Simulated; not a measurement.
## Nuclear-site quantities of BaCd as the cell is scaled

```xyz
2
Lattice="4.2520 0.0000 0.0000 0.0000 4.2520 0.0000 0.0000 0.0000 4.2520" Properties=species:S:1:pos:R:3 pbc="T T T"
Ba    0.0000    0.0000    0.0000
Cd    2.1260    2.1260    2.1260
```

Atoms are numbered in the order listed.

The cell is the one relaxed in the Materials Project (mp-527), not relaxed further here; entries there can be hypothetical.

Spin–orbit coupling is left out, though it moves levels of the heavy atoms by tenths of an eV or more.

The calculation used DFT, PBEsol, all-electron PAW with datasets made for the crystal, scalar-relativistic.

The runs use a Γ-centred 9×9×9 k mesh, Fermi–Dirac smearing of 0.08 eV, cutoff 240 eV (chosen by the program for this cell), no spin polarisation.

The contact density is the mean electron density over the nuclear volume; its changes follow the s electrons' response to bonding and compression. Changes below are taken from the unscaled cell, where it is 2.06228e+06 e/Å³ at Ba1, 1.03443e+06 e/Å³ at Cd2.

```csv
V/V(cell),P (GPa),Δρ(0) Ba1 (e/Å³),Δρ(0) Cd2 (e/Å³)
0.9405,-0.3,?,?
1.0000,-1.6,0.00,0.00
1.0600,-2.4,-1.82,-1.79
```

Problem. Fill in "Δρ(0) Cd2 (e/Å³)" for the row "0.9405".

Solution. 2.31.

Problem. What belongs in the row "0.9405", column "Δρ(0) Ba1 (e/Å³)"?

Solution. 2.12.

The datasets are made afresh for each cell, so very small changes are uncertain. Scalar relativity leaves out the p1/2 density at heavy nuclei.

Timing: 3 timed runs behind this (inputs of 2 atoms) took 6.9 to 13 s of wall time each, on one thread (processor not recorded). Launch command: `dft run input.yaml --threads 1 --pin off --max-ram 2048MiB --backend cpu --events-out ev --progress --plain --runs-dir out`. The program was a development build.
